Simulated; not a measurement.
**K3Rb: pressure against volume**

K3Rb, Fm-3m, a = 10.757 Å. The structure is a Materials Project entry; whether it is the stable form wasn't checked. The program: PBE, PAW, 420 eV, Γ-centred 8×8×8 mesh on 4 atoms, Gaussian smearing 0.10 eV; no spin polarisation. Symmetry fixes shape and atoms, so the cell is only scaled; pressure is positive in compression.

| V (Å³/atom) | P (GPa) |
| --- | --- |
| 68.451 | 0.55 |
| 70.785 | 0.39 |
| 73.118 | 0.24 |
| 75.452 | 0.12 |
| 77.786 | 0.01 |
| 80.119 | -0.09 |
| 82.453 | ? |
| 85.564 | -0.26 |

Problem. Take V0 = 77.786 Å³/atom, count pressures from its P0 = 0.01 GPa, fit the third-order Birch–Murnaghan form to the other rows, and predict the missing pressure.

Solution. With the Eulerian strain f = ½[(V0/V)^(2/3) − 1] and y = (P − P0)/[3f(1 + 2f)^(5/2)], the form is the line y = B0 + 1.5 B0 (B0′ − 4) f. Rows (f, y): 0.04448, 3.27; 0.03245, 3.34; 0.02106, 3.28; 0.01026, 3.40; -0.00975, 3.59; -0.03078, 3.43. Means f = 0.01129, y = 3.3850; Σ(Δf)² = 0.003858, ΣΔfΔy = -0.01202; the slope is their ratio. y = 3.420 − 3.114 f GPa, so B0 = 3.4 GPa and B0′ = 4 + 2 × (-3.114)/(3 × 3.420) = 3.39. At V = 82.453, f = -0.01905, y = 3.479 and P = -0.17 GPa. The run gave -0.17 GPa, the same to the digits shown. For so soft a crystal pressures to 0.01 GPa are coarse: rounding alone can shift a y by 0.18 GPa, so B0′ is rough.

Wall times with 4 atoms in the input, where recorded: PBE single point (7 runs), 8.4 to 11 s each; PBE cell relaxation, 47 s. They ran on one thread (processor not recorded). Each time covers all that its run computed. The program was a development build.
